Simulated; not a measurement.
Runs of the program on SbAs. Symmetry: R3m, No. 160, trigonal system. Conventional cell: a = 4.065 Å, b = 4.065 Å, c = 11.150 Å, α = 90.00°, β = 90.00°, γ = 120.00°. Around Sb (site symmetry 3m) lie 3 As at 2.73 Å. As (site symmetry 3m) is surrounded by 3 Sb at 2.73 Å. The cell is a database's computed one.

| task | level | potentials or basis | spin | k mesh | cutoff (eV) | smearing | driver | points for each segment of the path | q mesh | other keys | mesh quality | gap on the mesh (eV) | pressure (GPa) | largest force (eV/Å) |
| --- | --- | --- | --- | --- | --- | --- | --- | --- | --- | --- | --- | --- | --- | --- |
| single point | PBEsol | built-in PAW polarizable | off | 8 × 8 × 8 | 420 | fermi-dirac 0.1 eV | - | - | - | - | not flagged | none | -1.8 | 0.11 |
| band structure | wPBEh+D4 | built-in PAW | off | 4 × 4 × 4 | 420 | methfessel-paxton 0.1 eV | chain | 4 | - | - | coarse | - | -2.8 | 0.38 |
| phonons | exchange-only PBE | NC | off | 6 × 6 × 6 | 1143 | gaussian 0.05 eV | chain | 8 | 2 × 2 × 2 | scf.eigensolver.kind = davidson; basis.precision = f64 | not flagged | none | - | - |
| single point | PBEsol | built-in PAW polarizable | off | 8 × 8 × 8 | 420 | fermi-dirac 0.1 eV | calculator | - | - | - | not flagged | - | -1.8 | 0.11 |
| Wannier functions | PBEsol+D3(BJ) | built-in PAW polarizable | collinear, ferromagnetic start | 8 × 8 × 8 | 420 | methfessel-paxton 0.1 eV | chain | - | - | - | not flagged | none | - | - |
| band structure | LDA | JTH PAW | off | 8 × 8 × 8 | 1950 | methfessel-paxton 0.1 eV | chain | 14 | - | scf.eigensolver.kind = davidson | not flagged | none | (a) | 0.01 |

Alike in all rows: cell as given.

Q: Fill in the values left out.

A: (a) -3.0.

Caveats: some runs use coarse meshes; spin-orbit coupling is left out, which moves the levels of the heavy elements (some runs); pairwise dispersion overbinds metals, which lowers pressure and volume (some runs); the PAW data sets come from PBE, with cores solved anew for the run's functional, which leaves a small shift of forces and pressure (some runs); the dispersion damping was fitted for another functional or another form of the correction (some runs); the thresholds are loose for stress (some runs); the potentials were made for another functional, which shifts forces and pressure (some runs); some levels weren't fully converged (some runs).

A k mesh can miss the band edges, and the runs leave out spin-orbit coupling on As, Sb.

A gap of «none» marks a metal or a gap under the smearing width.

Timing: 6 timed runs behind this took 4.7 s to 5.7 min of wall time each (median 47 s), on 2 threads of Arm Neoverse V1. For example: PBEsol single point (2 runs), 4.7 to 5 s each; LDA band structure, 63 s; wPBEh+D4 band structure, 2.2 min. The times give a sense of scale, and aren't a controlled comparison. The hosts were shared, so the times are rough. The program was a development build.
